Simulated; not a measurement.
## LaZn3P3: field gradients at two levels of theory

Cell: a computed structure from the Materials Project (it need not be an observed phase).

Space group P6_3/mmc (No. 194); a = 4.0490, c = 20.1838 Å, γ = 120.00°.

```
site  Wyckoff  site symmetry       x       y       z
  La       2a           -3m.  0.0000  0.0000  0.5000
 Zn3       2d           -6m2  0.6667  0.3333  0.2500
 Zn5       4f            3m.  0.6667  0.3333  0.6312
  P9       4f            3m.  0.6667  0.3333  0.0896
 P13       2c           -6m2  0.6667  0.3333  0.7500
```

One atom of each set is listed.

First run. Method: Kohn–Sham DFT, PBE, plane waves and PAW, scalar-relativistic, 420 eV cutoff, Γ-centred 8×8×2 k-points, Fermi–Dirac smearing 0.02 eV.

```json
{"site": "La", "V_zz (10²¹ V/m²)": "3.60", "η": "0.00"}
{"site": "Zn3", "V_zz (10²¹ V/m²)": "13.28", "η": "0.00"}
{"site": "Zn5", "V_zz (10²¹ V/m²)": "-0.95", "η": "0.00"}
{"site": "P9", "V_zz (10²¹ V/m²)": "-2.19", "η": "0.00"}
{"site": "P13", "V_zz (10²¹ V/m²)": "3.03", "η": "0.00"}
```

Second run. The same atoms and settings, except that the functional is r2SCAN and the cutoff is 500 eV.

Question: What does the second run give?

Answer: 

| site | V_zz | η | change of V_zz |
| --- | --- | --- | --- |
| La | 2.84 | 0.00 | -0.76 |
| Zn3 | 13.87 | 0.00 | +0.59 |
| Zn5 | -1.07 | 0.00 | -0.12 |
| P9 | -2.24 | 0.00 | -0.05 |
| P13 | 2.75 | 0.00 | -0.28 |

The largest change of V_zz is on La, from 3.60 to 2.84. In per cent, |V_zz| changes by -21 on La, +4 to +13 on Zn, -9 to +2 on P (all sites that start above 0.5).

Without spin–orbit coupling (the program notes it for La) the gradients can shift by some per cent, and by up to a factor of two, as the program warns.
For the first run: With a gap of 0.2 eV on this mesh, small gradients can still move by 0.1 × 10²¹ V/m² or more as the k-mesh gets denser.
For the second run: With these PAW files V_zz is typically within 2 to 3 % of all-electron values, but misses above 10 % occur on Zn. With a gap of 0.4 eV on this mesh, the gradients can still move by some per cent as the k-mesh gets denser.

Of two timed runs behind this (inputs of 14 atoms), the shorter took 25 s of wall time and the longer 47 s, on one thread of Intel Xeon 6975P-C (Granite Rapids). Launch command: `dft run input.yaml --threads 1 --pin off --max-ram 2560MiB --backend cpu --events-out ev --progress --plain --runs-dir out`. The hosts were shared with other jobs. The program was a development build.
